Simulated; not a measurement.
A plane-wave DFT run (scalar-relativistic PAW potentials unless the input names others): input and command.

```yaml
crystal:
  lattice:
    - [4.5951683218, 0.0, 0.0]
    - [0.0, 2.7964455369, 0.0]
    - [0.0, 0.0, 4.9005324787]
  atoms:
    - { symbol: Ti, position: [0.25, 0.0, 0.7028150313] }
    - { symbol: Ti, position: [0.75, 0.0, 0.2971849687] }
    - { symbol: Pd, position: [0.25, 0.5, 0.1882226042] }
    - { symbol: Pd, position: [0.75, 0.5, 0.8117773958] }
basis:
  ecutwfc: 420
kpoints:
  mp_grid: { grid: [0, 16, 10] }
hamiltonian:
  xc: pbe
scf:
  occupations: { method: gaussian, width: 0.1 }
  max_iter: 80
output:
  forces: true
  eigenvalues: true
  stress: true
```

```bash
dft run input.yaml --threads 1 --pin off --max-ram 2560MiB --backend cpu --events-out ev --progress --plain --runs-dir out
```

Q: Will this input run?

A: The program refuses it, because of a mesh with a zero (kpoints.mp_grid.grid: [10, 16, 10] → [0, 16, 10]). With the sound run's settings it is accepted.

Abridged log:
```
Error: invalid value for `kpoints.mp_grid.grid`: each dimension must be in 1..=255
```